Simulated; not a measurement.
**Te2Rh: levels along high-symmetry lines**

```
CELL_PARAMETERS angstrom
3.93764 0.00000 0.00000
-1.96882 3.41010 0.00000
0.00000 0.00000 5.51256
ATOMIC_POSITIONS crystal
Te 0.33333 0.66667 0.24868
Te 0.66667 0.33333 0.75132
Rh 0.00000 0.00000 0.00000
```

Atom numbers follow the list: Te1, Te2, Rh3.

The cell is the one relaxed in the Materials Project (mp-228), not relaxed further here; entries there can be hypothetical.

Spin polarisation is left out, and whether a magnetic state lies lower isn't shown here.

No spin–orbit coupling, which matters for the heavy atoms here.

Method: DFT, r2SCAN, all-electron LAPW, scalar-relativistic.

The runs use a Γ-centred 11×11×7 k mesh, Fermi–Dirac smearing of 0.05 eV, basis error target 0.5 meV/atom, no spin polarisation.

Points in fractions of the reciprocal vectors of this cell: Γ (0, 0, 0), M (0.5, 0, 0), K (0.333, 0.333, 0), A (0, 0, 0.5), L (0.5, 0, 0.5), H (0.333, 0.333, 0.5). The path joins them by straight lines in the order Γ–M–K–Γ–A–L–H–A–L; legs that retrace an earlier one aren't tabulated. Energies are in eV from the Fermi level.

Problem. Is there a gap?

Solution. none: with an odd electron count and no spin polarisation the bands can't all be full, a metal in this set-up (spin order or a larger cell could open a gap).

Problem. List the levels between -20 and 7 eV at the symmetry points.

Solution. 
Γ: -13.52, -10.57, -5.91, -4.33 (×2), -2.20 (×2), -1.19, 0.51 (×2), 2.02, 2.39 (×2), 4.55
M: -11.64, -11.26, -5.57, -3.73, -3.63, -3.24, -2.90, -2.34, -1.82, -1.73, -1.21, 1.56, 3.36, 5.43, 6.65
K: -11.30 (×2), -5.20, -4.49 (×2), -3.25 (×2), -2.01, -1.67, -0.67 (×2), 1.02 (×2), 4.72
A: -12.80, -12.01, -4.25 (×2), -3.68, -2.22 (×2), -1.71, -0.04 (×2), 0.06, 3.28 (×2), 5.60
L: -11.54, -11.22, -6.04, -4.98, -4.00, -3.19, -1.92, -1.83, -1.56, -1.54, -0.20, 1.79, 2.86, 5.41, 5.85, 6.98
H: -11.25 (×2), -5.13 (×2), -4.41, -3.27, -2.73 (×2), -1.95, -1.24 (×2), 3.06 (×2)

Run time: the run behind this (3 atoms in its input) took 61 s of wall time on one thread (processor not recorded). Command: `dft run input.yaml --threads 1 --pin off --max-ram 4096MiB --backend cpu --events-out ev --progress --plain --runs-dir out`. The program was a development build.
